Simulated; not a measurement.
**LiAlTe₂: ab initio molecular dynamics**

Theory: DFT PBEsol, scalar-relativistic, plane waves, PAW. Cutoff 420 eV, shifted (0.5, 0.5, 0.0 steps) 2×2×1 k-points, Fermi–Dirac smearing of 0.069 eV. The mesh is coarse. Spin–orbit coupling is left out, which matters for the heavy elements here. No spin polarisation.

16 atoms, starting at 1.02 times the perfect crystal's volume (space group I-42d, the cell as given, not relaxed at this level); Nosé–Hoover thermostat at 800 K, fixed cell; 58 steps of 1.5 fs. The run is short and not equilibrated.

First frame:

```
Li Al Te
1.0
     3.19688   -3.19688    5.88391
     3.19688   -3.19688   -5.88391
     6.39377    6.39377    0.00000
Li Al Te
4 4 8
Direct
  0.50000 0.50000 0.00000
  0.00000 0.00000 0.50000
  0.50000 0.00000 0.25000
  0.00000 0.50000 0.75000
  0.00000 0.00000 0.00000
  0.50000 0.50000 0.50000
  0.00000 0.50000 0.25000
  0.50000 0.00000 0.75000
  0.11538 0.86538 0.24038
  0.61538 0.36538 0.74038
  0.11539 0.36539 0.00962
  0.61538 0.86539 0.50962
  0.63461 0.38461 0.25961
  0.13461 0.88461 0.75961
  0.13461 0.38462 0.49039
  0.63461 0.88462 0.99039
```

| Item | Value |
| --- | --- |
| Mean temperature over the second half | 421 K |
| Mean pressure over the second half (kinetic part included) | 0.1 GPa |
| Mean potential energy above the perfect crystal (as given, at volume ratio 1; besides heat the difference comes from the volume, 2 % larger; its own run had another smearing, without effect beside its gap) | 52 meV/atom |
| Drift of the conserved energy over the run | 0.048 meV/atom |
| Mean-square drift of Al from first to last step (mean shift of all atoms removed) | 0.07 Å² |
| Mean-square drift of Li from first to last step (mean shift of all atoms removed) | 0.10 Å² |
| Mean-square drift of Te from first to last step (mean shift of all atoms removed) | 0.09 Å² |

Pair distribution functions g(r), second half of the run, up to half the cell's height:

```csv
r (Å),Al-Te,Li-Te
2.45,0.0,0.0
2.55,9.4,2.1
2.65,12.9,5.8
2.75,4.3,7.5
2.85,0.8,5.6
2.95,0.0,2.8
3.05,0.0,0.2
3.15,0.0,0.2
3.25,0.0,0.3
3.35,0.0,0.3
3.45,0.0,0.0
```

Along the run (potential energy from its first value; pressure with the kinetic part):

```
t (fs) T (K)  ΔE_pot (meV/atom) P (GPa)
   0.0    800                0.0      0.2
   3.0    791                1.1      0.2
   6.0    767                4.0      0.2
   9.0    732                8.3      0.2
  12.0    690               13.5      0.2
  15.0    643               19.1      0.3
  18.0    596               24.9      0.3
  21.0    552               30.3      0.3
  24.0    513               35.2      0.4
  27.0    482               39.1      0.4
  30.0    458               42.1      0.4
  33.0    444               44.2      0.4
  36.0    436               45.3      0.3
  39.0    435               45.7      0.3
  42.0    439               45.6      0.3
  45.0    446               45.2      0.3
  48.0    454               44.7      0.2
  51.0    461               44.4      0.2
  54.0    466               44.3      0.2
  57.0    468               44.7      0.1
  60.0    466               45.7      0.1
  63.0    459               47.2      0.1
  66.0    447               49.4      0.1
  69.0    431               52.1      0.1
  72.0    412               55.2      0.1
  75.0    391               58.6      0.1
  78.0    370               62.0      0.1
  81.0    352               65.0      0.1
  84.0    337               67.6      0.1
  87.0    329               69.5      0.1
```

Wall-clock times with 16 atoms in the input: PBEsol single point, 1.8 s; PBEsol dynamics run, 56 s. They ran on 4 threads (processor not recorded). Launch command: `dft run input.yaml --threads 4 --pin off --max-ram 5120MiB --backend cpu --events-out ev --progress --plain --runs-dir out`. This isn't a like-for-like benchmark. The program was a development build.
